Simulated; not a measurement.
## GaN and its competing phases

All numbers below come from an electronic-structure code, DFT PBE, scalar-relativistic, plane waves, PAW. Settings: cutoff 420 eV, Γ-centred meshes spaced at most about 0.3 Å⁻¹ (2π included), Gaussian smearing. No spin polarisation.

Energies over the elements count from the elements' standard structures at the same level (N₂ as a molecule), with no fitted energy shifts.

All energies are static (0 K, no zero-point motion).

The competitors are the elements and 1 reference phase of this chemical system (from databases or known types: GaN), relaxed at the same level; other known phases may be missing.

The candidate was reached from: 4-connected net, two elements alternating, changed on relaxing.

```cif
data_structure
_symmetry_space_group_name_H-M 'P 1'
_symmetry_Int_Tables_number 1
_cell_length_a 3.0177
_cell_length_b 3.0177
_cell_length_c 3.0177
_cell_angle_alpha 60.000
_cell_angle_beta 60.000
_cell_angle_gamma 60.000
_cell_volume 19.43
loop_
_atom_site_label
_atom_site_type_symbol
_atom_site_fract_x
_atom_site_fract_y
_atom_site_fract_z
_atom_site_occupancy
Ga1 Ga 0.50000 0.50000 0.50000 1
N1 N 0.00000 0.00000 0.00000 1
```

Problem. Where does it stand against these competitors?

Solution. Not the lowest form: another structure of the same formula lies lower. Its formation energy is 0.035 eV/atom. The lowest competing phase at this composition is this:

| phase | space group | source | share of atoms | ΔE_f (eV/atom) |
| --- | --- | --- | --- | --- |
| GaN | P6_3mc (No. 186) | Materials Project | 1.0000 | -0.443 |

The candidate lies 0.48 eV/atom above this phase. The same end was reached from a cell as deposited in COD. A listed cell this far over the hull points to a high-pressure or hypothetical entry, or to an error of the functional. It has the rock salt type.
